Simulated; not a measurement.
This script for an equation of state with a fit of SnO2, space group I4_1/amd with the DFT code, driven from Python holds a mistake.

Script `eos.py`:
```python
import dft as az
from ase.eos import EquationOfState
from ase.units import GPa
import numpy as np

OCCUPATIONS = "fixed"
LEVEL = "mp2"
KGRID = (8, 8, 8)

vectors0 = np.array([
    [-2.000069, 2.000069, 5.123679],
    [2.000069, -2.000069, 5.123679],
    [2.000069, 2.000069, -5.123679],
])
sites = [
    ("Sn", (0.75, 0.25, 0.5)),
    ("Sn", (0.0, 0.0, 0.0)),
    ("O", (0.796523, 0.796523, 0.0)),
    ("O", (0.953477, 0.453477, 0.5)),
    ("O", (0.203477, 0.203477, 0.0)),
    ("O", (0.546523, 0.046523, 0.5)),
]


def build(cell):
    crystal = az.Crystal(lattice=az.Lattice.of(cell))
    for symbol, position in sites:
        crystal = crystal.atom(symbol, position)
    return crystal

volumes, energies = [], []
for scale in np.linspace(0.88, 1.12, 7):
    cell = vectors0 * scale ** (1 / 3)
    job = (
        build(cell).calculation()
        .functional(az.Functional.PBESOL)
        .basis(35 * az.Ry)
        .occupations(OCCUPATIONS)
        .correlation(LEVEL)
        .kpoints(*KGRID)
    )
    data = job.run(threads=1, pin="off").report
    volumes.append(abs(np.linalg.det(cell)) / len(sites))
    energies.append(data["free_energy_ev"] / len(sites))
    print(f"V = {volumes[-1]:8.4f} A^3/atom  F = {energies[-1]:.5f} eV/atom")

eos = EquationOfState(volumes, energies, eos="vinet")
v0, e0, bulk = eos.fit()
print(f"V0 = {v0:.4f} A^3/atom, E0 = {e0:.5f} eV/atom, B = {bulk / GPa:.1f} GPa")
eos.plot("eos.png")
```

Running `python eos.py` prints:
```text
Traceback (most recent call last):
  File "eos.py", line 42, in <module>
    data = job.run(threads=1, pin="off").report
           ~~~~~~~^^^^^^^^^^^^^^^^^^^^^^
  ...
dft.RefusalError: invalid value for `correlation`: it needs basis.gaussian or hamiltonian.integrals
```
(Library frames cut from the traceback.)

Find the fault and give the corrected script.

The fault: a wavefunction method is asked of a plane-wave crystal. Mended:

```diff
--- before
+++ after
@@ -6,3 +6,2 @@
 OCCUPATIONS = "fixed"
-LEVEL = "mp2"
 KGRID = (8, 8, 8)
@@ -38,3 +37,2 @@
         .occupations(OCCUPATIONS)
-        .correlation(LEVEL)
         .kpoints(*KGRID)
```

The mended script runs so:

`python eos.py` gives:
```text
V =  12.0244 A^3/atom  F = -2356.96327 eV/atom
V =  12.5710 A^3/atom  F = -2357.04777 eV/atom
V =  13.1175 A^3/atom  F = -2357.09376 eV/atom
V =  13.6641 A^3/atom  F = -2357.10915 eV/atom
V =  14.2107 A^3/atom  F = -2357.10024 eV/atom
V =  14.7572 A^3/atom  F = -2357.07211 eV/atom
V =  15.3038 A^3/atom  F = -2357.02885 eV/atom
V0 = 13.7167 A^3/atom, E0 = -2357.10925 eV/atom, B = 174.0 GPa
```

Reading the output:
- Total energies depend on the potentials; only differences at equal settings carry meaning.
- Shape and fractional positions are held along the curve, so the bulk modulus is an upper value where they are free to relax.
- The structure comes from a database of computed cells and needn't be a stable or known phase.
- Finished in 47 s on 1 thread of Arm Neoverse V2 (shared host), peak memory 0.49 GiB.
